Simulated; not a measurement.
Runs of the program on Cu. Symmetry: Fm-3m, No. 225, cubic system. The conventional cell has a = 3.615 Å, b = 3.615 Å, c = 3.615 Å, α = 90.00°, β = 90.00°, γ = 90.00°. Cu (site symmetry m-3m) has 12 Cu at 2.56 Å as nearest neighbours.

```tsv
task	level	cell	cutoff (eV)	points for each segment of the path	gap on the mesh (eV)	pressure (GPa)	relaxed volume (Å³/atom)
relaxation of cell and atoms	HF	relaxed	420	-	none	0.0	15.51
relaxation of cell and atoms	HSEsol	relaxed	420	-	none	0.0	(b)
single point	r2SCANh	as given	500	-	none	(a)	-
single point	r2SCAN0	as given	500	-	none	-2.5	-
single point	HF	as given	420	-	none	24.0	-
single point	r2SCAN50	as given	500	-	none	1.0	-
relaxation of cell and atoms	HSE06	relaxed	420	-	none	0.0	11.95
band structure	HSE03	as given	420	4	none	(c)	-
```

Alike in all rows: potentials or basis built-in PAW; no spin polarisation; k mesh 7 × 7 × 7; smearing fermi-dirac 0.05 eV; the mesh is coarse, so values aren't converged.

**Question.** Fill in the values left out.

**Answer.** (a) -4.1; (b) 11.45; (c) 1.8.

Caveats: all runs use coarse meshes; the PAW data sets come from PBE, with cores solved anew for the run's functional, which leaves a small shift of forces and pressure; the thresholds are loose for stress (some runs); the plane-wave basis is chosen anew once the cell has moved, so the energies of steps on either side of that aren't comparable (some runs); the volume moved by over 15 % (some runs); the volume moved by +31 % from the deposited cell, more than functionals usually miss (some runs); so large a pressure means that the cell lies far from this level's equilibrium, or that cutoff or potentials fall short (some runs).

A gap of «none» marks a metal or a gap under the smearing width.

Timing: 8 timed runs behind this needed 8.8 to 92 s of wall time each (median 17 s), on 2 threads of Arm Neoverse V2. Among them: r2SCANh single point, 8.8 s; HF single point, 10 s; r2SCAN50 single point, 12 s; HSE06 cell relaxation, 23 s; HSE03 band structure, 66 s; HF cell relaxation, 92 s. Launch command: `dft run input.yaml --threads 2 --pin off --max-ram 5632MiB --backend cpu --events-out ev --progress --plain --runs-dir out`. The times give a sense of scale, and aren't a controlled comparison. The hosts were shared, and the program was a development build.
